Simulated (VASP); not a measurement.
## TaS2: relaxation of cell and atoms with PBE+D4

TaS2:

```xyz
6
Lattice="3.3385 0.0000 0.0000 -1.6693 2.8912 0.0000 0.0000 0.0000 12.5511" Properties=species:S:1:pos:R:3 pbc="T T T"
Ta    0.0000    0.0000    9.4133
Ta    0.0000    0.0000    3.1378
S     0.0000    1.9275    4.6874
S     1.6693    0.9637   10.9630
S     1.6693    0.9637    7.8637
S     0.0000    1.9275    1.5881
```

The cell is a database's computed one.

```
Program                : VASP 6.6.1
Task                   : relaxation of cell and atoms
Functional             : PBE
Dispersion             : D4
Potentials or basis    : VASP PAW PBE potentials, release 64 (Ta_pv, S)
Cutoff                 : 600 eV
k mesh                 : 9 × 9 × 3
Occupations            : fermi-dirac, width 0.05 eV
Spin                   : no spin polarisation
Further INCAR settings : ALGO = Fast; EDIFF = 1e-06; IBRION = 2; EDIFFG = -0.01; NSW = 60; ISIF = 3
```

The relaxed volume is 18.98 Å³/atom, the relaxed cell is a = 3.312 Å, b = 3.312 Å, c = 11.984 Å, α = 90.00°, β = 90.00°, γ = 120.00° and the space group after relaxing (to 0.05 Å) is P6_3/mmc (No. 194). The energy gained by relaxing is 7.7 meV/atom, the ionic steps are 12 and the pressure after relaxing is 0.0 GPa. The band gap on the k mesh is none (metal or under the smearing width). The dispersion energy per atom is -0.331 eV.

Stress tensor (GPa, compression positive):
```
-0.04  0.00  0.00
 0.00 -0.04  0.00
 0.00  0.00  0.04
```

The path:
| step | energy change (eV) | largest force (eV/Å) | pressure (GPa) | volume (Å³) |
| --- | --- | --- | --- | --- |
| 1 | 0.0000 | 0.1982 | -1.00 | 121.15 |
| 2 | -0.0131 | 0.1745 | 0.56 | 118.95 |
| 3 | -0.0135 | 0.1779 | 0.32 | 119.26 |
| 4 | -0.0168 | 0.0293 | -0.68 | 119.35 |
| 5 | -0.0169 | 0.0033 | -0.52 | 119.34 |
| 6 | -0.0209 | 0.0033 | -0.49 | 118.88 |
| 7 | -0.0315 | 0.0082 | -0.36 | 117.52 |
| 8 | -0.0447 | 0.0220 | 0.03 | 114.79 |
| 9 | -0.0196 | 0.0395 | 1.26 | 109.34 |
| 10 | -0.0454 | 0.0738 | 0.42 | 113.82 |
| 11 | -0.0403 | 0.2070 | -1.29 | 113.95 |
| 12 | -0.0461 | 0.0012 | -0.01 | 113.86 |

Final structure:
```
CELL_PARAMETERS angstrom
3.31217 0.00000 0.00000
-1.65608 2.86842 0.00000
0.00000 0.00000 11.98393
ATOMIC_POSITIONS crystal
Ta 0.00000 0.00000 0.75000
Ta 0.00000 0.00000 0.25000
S 0.33333 0.66667 0.38057
S 0.66667 0.33333 0.88057
S 0.66667 0.33333 0.61943
S 0.33333 0.66667 0.11943
```

Levels at points of the mesh, in eV from the Fermi level:
```csv
k point,band 20,band 21,band 22,band 23,band 24,band 25
"(0.00, 0.00, 0.00)",-1.28,-1.28,-0.16,0.59,1.68,3.16
```

Run time: 11 min on 1 thread of Intel(R) Xeon(R) Platinum 8559C (Emerald Rapids) (shared host), peak memory 0.34 GiB.

The run has no spin-orbit coupling, so splittings on Ta are missing.
